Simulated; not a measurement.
Runs of the program on BeTe. It takes space group F-43m (No. 216, cubic). The conventional cell has a = 5.540 Å, b = 5.540 Å, c = 5.540 Å, α = 90.00°, β = 90.00°, γ = 90.00°. Te (site symmetry -43m) has 4 Be at 2.40 Å as nearest neighbours. Be (site symmetry -43m) has 4 Te at 2.40 Å as nearest neighbours.

| task | level | potentials or basis | spin | cell | k mesh | cutoff (eV) | gap on the mesh (eV) | pressure (GPa) | relaxed volume (Å³/atom) |
| --- | --- | --- | --- | --- | --- | --- | --- | --- | --- |
| band structure | PBEsol | all-electron LAPW, relativistic spinors | SOC, no magnetisation | as given | 6 × 6 × 6 | 227 | 1.45 | 2.3 | - |
| relaxation of cell and atoms | PBEsol+D4 | all-electron LAPW, scalar-relativistic | off | relaxed | 8 × 8 × 8 | - | 1.78 | 0.0 | 21.55 |
| relaxation of cell and atoms | revPBE+D4 | all-electron LAPW, scalar-relativistic | off | relaxed | 8 × 8 × 8 | - | 1.98 | 0.0 | (b) |
| relaxation of cell and atoms | RPBE+D4 | all-electron LAPW, scalar-relativistic | off | relaxed | 8 × 8 × 8 | - | 1.98 | 0.0 | (a) |
| band structure | r2SCAN | all-electron LAPW, scalar-relativistic | off | as given | 8 × 8 × 8 | 227 | 2.22 | 4.2 | - |
| relaxation of cell and atoms | revPBE+D3(BJ) | all-electron LAPW, scalar-relativistic | off | relaxed | 8 × 8 × 8 | - | (c) | 0.0 | 21.28 |

Alike in all rows: smearing fermi-dirac 0.05 eV; basis error allowed 0.001 eV/atom.

Fill in the values left out.

(a) 21.48; (b) 21.68; (c) 1.93.

Caveats: spin-orbit coupling is left out, which moves the levels of the heavy elements (some runs).

A k mesh can miss the band edges, and rows without SOC leave out spin-orbit coupling on Te.

Runs at the PBE level aren't shown here.

Wall-clock times with 2 atoms in the input: revPBE+D3(BJ) cell relaxation, 4.8 s; r2SCAN band structure, 5.1 s; revPBE+D4 cell relaxation, 7.1 s; PBEsol band structure with spin-orbit coupling, 14 s; PBEsol+D4 cell relaxation, 19 s; RPBE+D4 cell relaxation, 20 s. They ran on one thread of AMD EPYC 9R45 (Zen 5) or Arm Neoverse V1. This isn't a like-for-like benchmark. The hosts were shared, and the program was a development build.
